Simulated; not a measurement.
## SiO2: course of a relaxation

Theory: DFT LDA, scalar-relativistic, plane waves, PAW. (420 eV cutoff, 6×6×6 k-mesh, Gaussian smearing of 0.02 eV, no spin polarisation)

What was changed: relaxed at 12 GPa.

Other phases may be more stable at this pressure.

Command:

```bash
dft run input.yaml --threads 2 --pin off --max-ram 5120MiB --backend cpu --events-out ev --progress --plain --runs-dir out
```

Input:

```yaml
crystal:
  lattice:
    - [-5.0809415241, 3.4793711539, 2.2614427185]
    - [5.0809415241, -3.4793711539, 2.2614427185]
    - [5.0809415241, 3.4793711539, -2.2614427185]
  atoms:
    - { symbol: Si, position: [0.8708575953, 0.614377913, 0.4833211608] }
    - { symbol: Si, position: [0.1310567522, 0.3875364345, 0.5166788392] }
    - { symbol: Si, position: [0.8708575953, 0.8875364345, 0.7564796823] }
    - { symbol: Si, position: [0.1310567522, 0.114377913, 0.2435203177] }
    - { symbol: O, position: [0.830854704, 0.763569673, 0.2724700414] }
    - { symbol: O, position: [0.1098954744, 0.1098954744, 0.0] }
    - { symbol: O, position: [0.4910996316, 0.263569673, 0.4327149691] }
    - { symbol: O, position: [0.4910996316, 0.5583846625, 0.7275299586] }
    - { symbol: O, position: [0.1058960671, 0.3216548225, 0.2842412446] }
    - { symbol: O, position: [1.037413578, 0.8216548225, 0.7157587554] }
    - { symbol: O, position: [0.1098954744, 0.6098954744, 0.5] }
    - { symbol: O, position: [0.830854704, 0.0583846625, 0.5672850309] }
basis:
  ecutwfc: 420
kpoints:
  mp_grid: { grid: [6, 6, 6] }
hamiltonian:
  xc: lda
scf:
  occupations: { method: gaussian, width: 0.02 }
output:
  forces: true
  stress: true
  eigenvalues: true
  write_density: true
  write_potential: true
  elf: true
  volumetric_format: npy
relax:
  adjacent_minimum: "off"
  f_tol: 0.008
  max_steps: 50
  cell: { stress_tol: 0.08, p_target: 12.0 }
```

F is the free energy. Steps run on the plane waves of an earlier cell, but the last one, and at times one on the way, on a freshly chosen basis, so a repeated geometry can differ a little in energy. The relaxation lowers the enthalpy F + PV at the target pressure, so F itself can rise.

Steps:

```tsv
step	F − F(1) (eV)	largest force component (eV/Å)	V (Å³/atom)	P (GPa)
1	0.0000	1.335	13.326	20.62
2	-0.2351	0.954	13.271	16.84
3	-0.2632	0.404	12.726	10.84
4	0.0077	0.262	12.117	11.19
5	0.2980	0.309	11.554	11.65
6	0.6044	0.238	11.003	11.76
7	0.9512	0.079	10.470	11.91
8	1.0689	0.071	10.314	11.43
9	1.1289	0.011	10.237	12.01
10	1.1364	0.003	10.228	11.99
11	1.1189	0.005	10.228	11.98
12	1.2333	0.017	10.078	12.16
13	1.2127	0.005	10.103	12.00
14	1.2209	0.005	10.103	11.88
15	1.2422	0.002	10.076	12.01
16	1.2444	0.002	10.076	11.98
```

Relaxed structure:

```
CELL_PARAMETERS angstrom
-5.54316 2.44124 2.23378
5.54316 -2.44124 2.23378
5.54316 2.44124 -2.23378
ATOMIC_POSITIONS crystal
Si 0.90717 0.62673 0.53688
Si 0.08985 0.37029 0.46312
Si 0.90717 0.87029 0.78044
Si 0.08985 0.12673 0.21956
O 0.74077 0.77153 0.23294
O 0.12304 0.12304 0.00000
O 0.53859 0.27153 0.53076
O 0.53859 0.50783 0.76706
O 0.04089 0.35599 0.18490
O 0.17110 0.85599 0.81510
O 0.12304 0.62304 0.50000
O 0.74077 0.00783 0.46924
```

It takes space group Ima2 (No. 46, orthorhombic). The conventional cell has a = 11.086 Å, b = 4.882 Å, c = 4.468 Å, α = 90.00°, β = 90.00°, γ = 90.00°. Si (site symmetry 1) is surrounded by 4 O at 1.59 to 1.63 Å. O (site symmetry 1) is surrounded by 2 Si at 1.60 to 1.63 Å. Around O (site symmetry 2) lie 2 Si at 1.59 Å. O (site symmetry m) has 2 Si at 1.62 Å as nearest neighbours.

The run converged. Time: 4.7 min on 2 threads of Arm Neoverse V1 (shared host), peak memory 0.53 GiB.